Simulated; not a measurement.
# SiO2 (P3_221): a series of runs

One crystal, SiO2, is run at these levels: LDA, r2SCAN, PBE; tasks: relaxation of cell and atoms, single point.

Program: an electronic-structure code. These are calculated values, not measurements. Logs are shortened: lines on timing, memory, paths and dates and some standing lists are left out, and cuts for length are marked.

### 1 Starting point

It takes space group P3_221 (No. 154, trigonal). Conventional cell: a = 4.917 Å, b = 4.917 Å, c = 5.432 Å, α = 90.00°, β = 90.00°, γ = 120.00°. Si (site symmetry 2) has 4 O at 1.61 to 1.62 Å as nearest neighbours. Around O (site symmetry 1) lie 2 Si at 1.61 to 1.62 Å.

The cell comes from a database or a generator and needn't be the stable form of this composition.

### 2 Relaxation of cell and atoms, LDA

Contents of input.yaml:

```yaml
crystal:
  lattice:
    - [4.9165578074, 0.0, 0.0]
    - [-2.4582789037, 4.2578639604, 0.0]
    - [0.0, 0.0, 5.4316252501]
  atoms:
    - { symbol: Si, position: [0.46879823, 0.0, 0.6666666667] }
    - { symbol: Si, position: [0.53120177, 0.53120177, 0.0] }
    - { symbol: Si, position: [0.0, 0.46879823, 0.3333333333] }
    - { symbol: O, position: [0.73143979, 0.14453836, 0.4521804] }
    - { symbol: O, position: [0.85546164, 0.58690143, 0.1188470667] }
    - { symbol: O, position: [0.41309857, 0.26856021, 0.7855137333] }
    - { symbol: O, position: [0.26856021, 0.41309857, 0.2144862667] }
    - { symbol: O, position: [0.58690143, 0.85546164, 0.8811529333] }
    - { symbol: O, position: [0.14453836, 0.73143979, 0.5478196] }
hamiltonian:
  xc: lda
  pseudopotentials: { kind: paw }
kpoints:
  mp_grid: { grid: [6, 6, 5] }
scf:
  occupations: { method: fermi_dirac, width: 0.05 }
output:
  forces: true
  stress: true
  eigenvalues: true
relax:
  f_tol: 0.01
  max_steps: 40
  cell: { stress_tol: 0.05 }
```

Potentials or basis: built-in PAW.

Started as:

```bash
$ dft run input.yaml --threads 4 --pin off --max-ram 11264MiB --backend cpu --events-out ev --progress --plain --runs-dir out
```

Standard output:

```text
Warning: RAYON_NUM_THREADS=4 ignored (pool sized by the plan → 4); use --threads N
Engine: dft, aarch64-unknown-linux-gnu
Pseudopotentials: kind: paw
Pseudopotential: Si, paw, valence charge 4, recommended cutoff 420 eV (normal), Si.paw
Pseudopotential: O, paw, valence charge 6, recommended cutoff 420 eV (normal), O.paw
Functional definition: SPW92
  exchange = slater_x
  correlation = pw_c
Crystal: 9 atoms, lattice volume = 113.706 Å³
Basis set: ecut = 420 eV, 2209 PW (Γ)
Bands: 33, of which v1, the nominal top of the filled ones, is band 24 counted from 1 (23 counted from 0)
Symmetry: 6 space group operations
Space group: P3221 (ITA 154), of the structure as read, at distance tolerance 4.8e-5 Å
k-points: 27 of 180 (time reversal used)
Non-local potential: Si, projectors of the file, l = 0: 2, l = 1: 2, l = 2: 2
Non-local potential: O, projectors of the file, l = 0: 2, l = 1: 2, l = 2: 1
PAW form: soft (Blöchl's): semilocal exchange-correlation on the pseudo side does not see the compensation charge
PAW frozen core: Si, regenerated for the run's functional, and the local potential with it (the file was generated under x = pbe(κ = 0.804, μ = 0.2195149727645171), c = pbe(β = 0.06672455060314922))
PAW frozen core: O, regenerated for the run's functional, and the local potential with it (the file was generated under x = pbe(κ = 0.804, μ = 0.2195149727645171), c = pbe(β = 0.06672455060314922))
PAW one-centre angular grid: Si, 110 points (default); XC on 64 Gauss nodes
PAW one-centre angular grid: O, 110 points (default); XC on 64 Gauss nodes
Initial density: superposition of atomic densities (neutral atoms: chi_scale 0, normalization atom), corrected by the library's trained network
Initial wavefunctions: pseudopotential atomic-orbital guess
Functional: x = slater, c = lda
SCF iter   1: F=—  HF=-5168.204048 eV  |F-HF|=—  |Δ(HF+E_count)|=         —  Δρ=1.39e-2  dr2=1.98e-1  ethr=1.77e-3  ⟨swp⟩=6.8  Hψ=4916  notcnv=0  defer=23
preconditioner: auto → Resta (q_TF=auto, 2.363 Å⁻¹)  ε∞=3.1  [insulator: Δε(μ)=5.546 eV  Ē_g=16.512 eV  σ=0.050 eV  W_gap=1.00  n_scr=22 (ndim 8)  ℏωp=24.1 eV  f_vac=0.112  D(μ)=0.00/eV (n_scr^D=0)  ε∞_Penn≈3.1]
SCF iter   2: F=—  HF=-5168.147972 eV  |F-HF|=—  |Δ(HF+E_count)|=   5.61e-2  Δρ=3.66e-3  dr2=5.63e-3  ethr=4.13e-4  ⟨swp⟩=2.1  Hψ=1723  notcnv=0  defer=69
SCF iter   3: F=—  HF=-5168.146551 eV  |F-HF|=—  |Δ(HF+E_count)|=   1.42e-3  Δρ=1.71e-3  dr2=2.08e-3  ethr=1.17e-5  ⟨swp⟩=2.9  Hψ=1308  notcnv=0  defer=69
SCF iter   4: F=—  HF=-5168.145995 eV  |F-HF|=—  |Δ(HF+E_count)|=   5.57e-4  Δρ=1.56e-4  dr2=3.44e-5  ethr=4.33e-6  ⟨swp⟩=2.0  Hψ=1308  notcnv=0  defer=69
SCF iter   5: F=—  HF=-5168.146009 eV  |F-HF|=—  |Δ(HF+E_count)|=   1.41e-5  Δρ=2.61e-5  dr2=6.39e-7  ethr=7.18e-8  ⟨swp⟩=2.5  Hψ=1483  notcnv=0  defer=69
SCF iter   6: F=-5168.146009 eV  HF=-5168.146009 eV  |F-HF|=3.17e-8  |Δ(HF+E_count)|=   3.68e-7  Δρ=5.08e-6  dr2=2.54e-8  ethr=2.08e-10  ⟨swp⟩=11.7  Hψ=4318  notcnv=0
SCF 1 converged in 6 iterations: F = -5168.146009 eV  dr2 = 2.54e-8
relax step   1: F+E_penalty+E_count = -5168.14600909 eV  Δ(F+E_penalty+E_count) = +0.000e0 eV  max|allowed force component| = 5.485e-2 eV/Å  Δτ_max = 0.0000 Å  P = -1.944 GPa  Ω = 113.706 Å³  (6 SCF iters, dr2 threshold 1.00e-7 eV, accepted)
Crystal: 9 atoms, lattice volume = 113.029 Å³
Basis set: ecut = 420 eV, 2197 PW (Γ)
Initial density: handed on by an earlier stage of this run
Initial wavefunctions: those handed on with the density
iter 1 solved again at ethr=3.66e-6 eV; its pass at ethr=3.10e-3 eV (dr2=1.76e-3 eV) is discarded
SCF iter   1: F=—  HF=-5168.155879 eV  |F-HF|=—  |Δ(HF+E_count)|=         —  Δρ=1.22e-3  dr2=1.47e-3  ethr=3.66e-6  ⟨swp⟩=3.2  Hψ=4095  notcnv=0
preconditioner: auto → Resta (q_TF=auto, 2.365 Å⁻¹)  ε∞=3.1  [insulator: Δε(μ)=5.752 eV  Ē_g=16.696 eV  σ=0.050 eV  W_gap=1.00  n_scr=22 (ndim 8)  ℏωp=24.2 eV  f_vac=0.094  D(μ)=0.00/eV (n_scr^D=0)  ε∞_Penn≈3.1]
SCF iter   2: F=—  HF=-5168.155419 eV  |F-HF|=—  |Δ(HF+E_count)|=   4.60e-4  Δρ=4.27e-4  dr2=1.37e-4  ethr=3.07e-6  ⟨swp⟩=2.0  Hψ=1377  notcnv=0
SCF iter   3: F=—  HF=-5168.155376 eV  |F-HF|=—  |Δ(HF+E_count)|=   4.28e-5  Δρ=1.92e-4  dr2=3.94e-5  ethr=2.85e-7  ⟨swp⟩=1.0  Hψ=891  notcnv=0
[... 57 lines left out ...]
SCF iter   5: F=-5168.163530 eV  HF=-5168.163530 eV  |F-HF|=1.62e-8  |Δ(HF+E_count)|=   2.42e-7  Δρ=6.27e-6  dr2=3.91e-8  ethr=2.58e-10  ⟨swp⟩=6.6  Hψ=4076  notcnv=0
SCF 7 converged in 5 iterations: F = -5168.163530 eV  dr2 = 3.91e-8
relax step   7: F+E_penalty+E_count = -5168.16353042 eV  Δ(F+E_penalty+E_count) = -3.239e-3 eV  max|allowed force component| = 7.443e-4 eV/Å  Δτ_max = 0.0092 Å  P = -0.015 GPa  Ω = 110.167 Å³  energy of the carried Pulay correction = +2.828e-3 eV  (5 SCF iters, dr2 threshold 1.24e-7 eV, accepted)
iter 1 solved again at ethr=1.52e-7 eV; its pass at ethr=3.10e-3 eV (dr2=7.29e-5 eV) is discarded
SCF iter   1: F=—  HF=-5168.160852 eV  |F-HF|=—  |Δ(HF+E_count)|=         —  Δρ=4.76e-5  dr2=4.01e-7  ethr=1.52e-7  ⟨swp⟩=3.3  Hψ=7443  notcnv=0
preconditioner: auto → Resta (q_TF=auto, 2.376 Å⁻¹)  ε∞=3.1  [insulator: Δε(μ)=5.822 eV  Ē_g=16.757 eV  σ=0.050 eV  W_gap=1.00  n_scr=22 (ndim 8)  ℏωp=24.5 eV  f_vac=0.083  D(μ)=0.00/eV (n_scr^D=0)  ε∞_Penn≈3.1]
SCF iter   2: F=—  HF=-5168.160852 eV  |F-HF|=—  |Δ(HF+E_count)|=   5.26e-7  Δρ=2.20e-5  dr2=1.05e-7  ethr=8.35e-10  ⟨swp⟩=2.0  Hψ=1379  notcnv=0
SCF iter   3: F=—  HF=-5168.160852 eV  |F-HF|=—  |Δ(HF+E_count)|=   1.80e-8  Δρ=7.80e-6  dr2=1.27e-8  ethr=2.19e-10  ⟨swp⟩=2.0  Hψ=1375  notcnv=0
SCF iter   4: F=—  HF=-5168.160852 eV  |F-HF|=—  |Δ(HF+E_count)|=   3.56e-9  Δρ=5.61e-7  dr2=5.95e-10  ethr=2.65e-11  ⟨swp⟩=2.0  Hψ=1539  notcnv=0
SCF iter   5: F=-5168.160852 eV  HF=-5168.160852 eV  |F-HF|=8.19e-12  |Δ(HF+E_count)|=  1.65e-10  Δρ=1.70e-7  dr2=1.89e-11  ethr=1.00e-12  ⟨swp⟩=6.7  Hψ=3437  notcnv=0
SCF 8 converged in 5 iterations: F = -5168.160852 eV  dr2 = 1.89e-11
relax step   8: F+E_penalty+E_count = -5168.16085247 eV  Δ(F+E_penalty+E_count) = +2.678e-3 eV  max|allowed force component| = 7.397e-4 eV/Å  Δτ_max = 0.0000 Å  P = -0.037 GPa  Ω = 110.167 Å³  stress off target by 3.90e-2 GPa  SCF on the basis re-selected at this cell (its energy is not comparable with the rows above)  (5 SCF iters)
basis re-selected at this cell: Δ(F+E_penalty+E_count) = +2.678e-3 eV, ΔP = -0.022 GPa vs the last step (what re-selecting the basis moved, of the pressure what is left beyond the Pulay correction that the steps carried, after the strain that the cell walked since its last selection, with what the two solves' SCF thresholds leave and, on support functions, any second-order correction that the steps lacked; it is no measure of the basis error at this ecutwfc). This SCF's stress stands 3.90e-2 GPa from its target on what of the cell is left free (relax.cell.stress_tol is 5.00e-2 GPa) and its largest allowed force component is 7.40e-4 eV/Å (relax.f_tol is 1.00e-2 eV/Å): within both
SCF converged after 5 iterations
Free energy (F): -5168.160852 eV
Harris-Foulkes:  -5168.160852 eV  (|F-HF|=8.19e-12)
Internal energy: -5168.160852 eV  (E = F + TS)
E sigma→0 (E₀):  -5168.160852 eV
Fermi energy:    5.447965 eV
--- Per-component energies (eV) ---
  E_band       = -206.567653
  E_kinetic    = 1202.356178
  E_local      = -2885.388117  (includes V_loc(G=0)·N_el)
  E_nonlocal   = 376.817152
  E_hartree    = 1021.859499
  E_xc         = -602.895110
  E_vxc        = -705.592926  (∫ρ·V_xc dr)
  E_paw        = -2349.123129  (= ΣΔE_a)
  E_vpaw       = -238.494693  (= ΣTr[D̂ρ^β])
  E_aug_tail   = 0.015912  (compensation charges beyond the density's cutoff)
  E_ewald      = -1932.637757
  E_core_change = 0.834521  (= ΣΔE_core)
  E_smearing   = -0.000000  (= −TS)
  E_closure    = -0.000000  (closes the sum)
  Σ components = -5168.160852   (vs F -5168.160852, Δ=0.00e0)
--- Forces (eV/Å), atoms counted from 1 ---
  atom   1  Si    -0.00037769     0.00000000    -0.00000000
  atom   2  Si     0.00018884     0.00032709     0.00000000
  atom   3  Si     0.00018884    -0.00032709    -0.00000000
  atom   4  O     -0.00029152    -0.00068579    -0.00027114
  atom   5  O      0.00073967     0.00009043    -0.00027114
  atom   6  O     -0.00044815     0.00059536    -0.00027114
  atom   7  O      0.00073967    -0.00009043     0.00027114
  atom   8  O     -0.00029152     0.00068579     0.00027114
  atom   9  O     -0.00044815    -0.00059536     0.00027114
  max |Σ_I F_I| component: 5.09e-17 eV/Å
--- Stress (GPa, compression-positive) ---
       -0.039040       0.000000      -0.000000
        0.000000      -0.039040      -0.000000
       -0.000000      -0.000000      -0.033266
  P = ⅓ Tr σ = -0.0371 GPa (-0.371 kbar)
--- Band table (eV; the first three rows and the last of 27) ---
  k-point 0: bands = ["-16.7705", "-15.1573", "-15.1573", "-14.4552", "-14.4498", "-14.4498", "-5.7300", "-5.7300", "-3.0133", "-2.9327", "-2.7742", "-2.7742", "-0.5812", "-0.5812", "-0.2618", "-0.0193", "0.9964", "0.9964", "1.0536", "1.4017", "1.4017", "1.6106", "2.1587", "2.1587", "8.2764", "11.5121", "11.5121", "12.1561", "12.1561", "13.3248", "13.9640", "14.5523", "14.6604"]
  k-point 1: bands = ["-16.6873", "-15.6246", "-14.7609", "-14.4609", "-14.4569", "-14.4341", "-6.3917", "-4.9187", "-3.1654", "-3.0099", "-2.9685", "-2.4775", "-0.6807", "-0.3629", "-0.2132", "0.1248", "0.8166", "0.9034", "0.9879", "1.0698", "1.3591", "1.7253", "2.2119", "2.3224", "8.6811", "11.3538", "11.5388", "11.7229", "12.4678", "13.1832", "13.6150", "14.3275", "14.5063"]
  k-point 2: bands = ["-16.4469", "-16.0769", "-14.5288", "-14.4639", "-14.4610", "-14.4225", "-6.7652", "-4.1266", "-3.5180", "-3.1302", "-3.1002", "-2.2386", "-0.4973", "-0.2586", "-0.1735", "0.3124", "0.5635", "0.5715", "0.7916", "0.9767", "1.1993", "2.0102", "2.2837", "2.3598", "9.6735", "10.8195", "11.2976", "11.6283", "12.3481", "12.8852", "13.7726", "13.9664", "14.0857"]
  k-point 26: bands = ["-16.1217", "-15.6000", "-15.3710", "-14.5796", "-14.5335", "-14.4977", "-5.4224", "-4.9391", "-4.0640", "-2.7901", "-2.5477", "-2.5216", "-0.8908", "-0.4269", "-0.4164", "0.4421", "0.4935", "0.5402", "1.3487", "1.3991", "1.5225", "1.7896", "1.8324", "2.0025", "11.3797", "11.8105", "11.9933", "12.2892", "12.3899", "12.5260", "13.3436", "13.3509", "13.8713"]
--- Relaxed structure (6 steps of the walk, 6 accepted, 2 SCFs on fresh bases) ---
  F+E_penalty+E_count = -5168.16085247 eV   max|allowed force component| = 7.397e-4 eV/Å   (the final SCF, on the basis selected at the relaxed cell)
  cell:  # Å, volume = 110.1670 Å³
    - [4.868564041985474, 1.954522730419068e-34, -7.892094951588154e-18]
    - [-2.434282020992737, 4.216300140310868, 3.9460474757940785e-18]
    - [-8.718885019642854e-18, 5.433776932815196e-34, 5.366847826772787]
  atoms:
    - { symbol: Si, position: [0.4650030310468515, 1.1317121371145875e-20, 0.6666666666666667] }
    - { symbol: Si, position: [0.5349969689531486, 0.5349969689531486, 2.158471822110075e-19] }
    - { symbol: Si, position: [1.1161925363363805e-16, 0.4650030310468517, 0.33333333333333337] }
    - { symbol: O, position: [0.7242968058088506, 0.13555129891372236, 0.4457868099452786] }
    - { symbol: O, position: [0.8644487010862778, 0.5887455068951283, 0.11245347661194524] }
    - { symbol: O, position: [0.4112544931048718, 0.2757031941911495, 0.7791201432786119] }
    - { symbol: O, position: [0.2757031941911496, 0.4112544931048719, 0.2208798567213881] }
    - { symbol: O, position: [0.5887455068951284, 0.864448701086278, 0.8875465233880547] }
    - { symbol: O, position: [0.13555129891372236, 0.7242968058088507, 0.5542131900547214] }
```

Run time: 25 s. Hardware: 4 threads of Arm Neoverse V1, shared host; peak memory 0.41 GiB.

What came out:

| Item | Value |
| --- | --- |
| Free energy | -5168.1609 eV |
| Relaxed volume | 12.24 Å³/atom |
| Relaxed cell | a = 4.869 Å, b = 4.869 Å, c = 5.367 Å, α = 90.00°, β = 90.00°, γ = 120.00° |
| Space group after relaxing (to 0.05 Å) | P3_221 (No. 154) |
| Energy gained by relaxing | 1.6 meV/atom |
| Ionic steps | 8 |
| Pressure after relaxing | 0.0 GPa |
| Band gap on the k mesh | 5.82 eV, indirect (least direct gap 6.12 eV) |

Step by step:
```
step  energy change (eV)  largest force (eV/Å)  volume (Å³)
   1              0.0000                0.0574       113.71
   2             -0.0094                0.0305       113.03
   3             -0.0168                0.0431       112.15
   4             -0.0272                0.0167       110.84
   5             -0.0280                0.0020       110.70
   6             -0.0143                0.0020       110.70
   7             -0.0175                0.0008       110.17
   8             -0.0148                0.0008       110.17
```

Final structure:
```
Si O
1.0
     4.86856    0.00000    0.00000
    -2.43428    4.21630    0.00000
     0.00000    0.00000    5.36685
Si O
3 6
Direct
  0.46500 0.00000 0.66667
  0.53500 0.53500 0.00000
  0.00000 0.46500 0.33333
  0.72430 0.13555 0.44579
  0.86445 0.58875 0.11245
  0.41125 0.27570 0.77912
  0.27570 0.41125 0.22088
  0.58875 0.86445 0.88755
  0.13555 0.72430 0.55421
```

Caveat: odd divisions of the mesh miss points on the zone boundary, where band edges often lie, so the gap on the mesh can be too wide; the plane-wave basis is chosen anew once the cell has moved, so the energies of steps on either side of that aren't comparable; the pressure holds a Pulay correction of +0.9 GPa for the finite cutoff; the PAW data sets come from PBE, with cores solved anew for the run's functional, which leaves a small shift of forces and pressure.

(Part 1 of 2 ends here.)
